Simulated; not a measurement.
# SnP: response to a displaced atom

SnP is deformed so: atom 2 (P) moved by (0.000, 0.000, 0.080) Å. What stress and forces result, by LAPW, PAW and all-electron datasets made for the crystal?

Program: an electronic-structure code. Level of theory: DFT PBE, scalar-relativistic. These are calculated values, not measurements.

4 further runs of the same task are left out: 2 that didn't finish, 2 set aside as unsound or not needed. Runs told in other sessions of the task aren't counted.

**1. The structure to begin with**

Symmetry: I4mm, No. 107, tetragonal system. Conventional cell: a = 3.831 Å, b = 3.831 Å, c = 5.963 Å, α = 90.00°, β = 90.00°, γ = 90.00°. Sn (site symmetry 4mm) is surrounded by 5 P at 2.55 to 2.74 Å. Around P (site symmetry 4mm) lie 5 Sn at 2.55 to 2.74 Å.

As a file:

```cif
data_structure
_symmetry_space_group_name_H-M 'I4mm'
_symmetry_Int_Tables_number 107
_cell_length_a 3.8310
_cell_length_b 3.8310
_cell_length_c 5.9630
_cell_angle_alpha 90.000
_cell_angle_beta 90.000
_cell_angle_gamma 90.000
_cell_volume 87.52
loop_
_atom_site_label
_atom_site_type_symbol
_atom_site_symmetry_multiplicity
_atom_site_Wyckoff_symbol
_atom_site_fract_x
_atom_site_fract_y
_atom_site_fract_z
_atom_site_occupancy
Sn1 Sn 2 a 0.00000 0.00000 0.00000 1
P1 P 2 a 0.00000 0.00000 0.42800 1
```

The file gives the conventional cell by its symmetry; the runs use the cell typed in the input.

Atoms are numbered in the order of the input: Sn1, P2.

**2. After the deformation**

Space group I4mm before, I4mm after.

**3. Full-potential LAPW**

File input.yaml:

```yaml
crystal:
  lattice:
    - [-1.9155, 1.9155, 2.9815]
    - [1.9155, -1.9155, 2.9815]
    - [1.9155, 1.9155, -2.9815]
  atoms:
    - { symbol: Sn, position: [0.0, 0.0, 0.0] }
    - { symbol: P, position: [0.4414160657, 0.4414160657, 0.0] }
kpoints:
  mp_grid: { grid: [13, 13, 13] }
scf:
  occupations: { method: fermi_dirac, width: 0.05 }
hamiltonian:
  xc: pbe
  pseudopotentials: { kind: all_electron, lapw: { basis_error: 0.0005 } }
output:
  forces: true
  stress: true
  eigenvalues: true
```

Launch:

```bash
$ dft run input.yaml --threads 1 --pin off --max-ram 2048MiB --backend cpu --events-out ev --progress --plain --runs-dir out
```

**4. PAW with frozen cores**

input.yaml: that of step 3 with these lines changed.

```diff
@@ -14,3 +14,3 @@
   xc: pbe
-  pseudopotentials: { kind: all_electron, lapw: { basis_error: 0.0005 } }
+  pseudopotentials: { kind: paw }
 output:
@@ -19 +19,2 @@
   eigenvalues: true
+  efg: { contact_densities: true }
```

**5. All-electron PAW on datasets made for the crystal**

input.yaml: that of step 4 with these lines changed.

```diff
@@ -14,3 +14,3 @@
   xc: pbe
-  pseudopotentials: { kind: paw }
+  pseudopotentials: { kind: all_electron, datasets: crystal }
 output:
```

(Steps that only read results are left out.)

What does the calculation give? Wanted: pressure; largest shear or deviatoric stress; force on P2 along the move.

**Answer**, as computed:

```
                                 quantity                                           value
                                 pressure  LAPW 2.38, PAW 2.39, crystal datasets 2.38 GPa
largest shear or deviatoric stress (LAPW)                                        0.65 GPa
               force on P2 along the move                                     -0.040 eV/Å
```

What this shows: The force on P2 points against the move; no run of the undisplaced cell is shown, so any force that was there before is in it. No run of the undeformed cell stands beside it, so pressure and stress hold what the given cell had before the change, as far as its symmetry allows. PAW: stress within 0.02 GPa of LAPW, forces within 1 meV/Å. Crystal datasets: stress within 0.01 GPa of LAPW, forces within 1 meV/Å.

Run times: 3 timed runs behind this (inputs of 2 atoms) needed 16 to 79 s of wall time each, on one thread of Arm Neoverse V1. The hosts were shared, and the program was a development build.
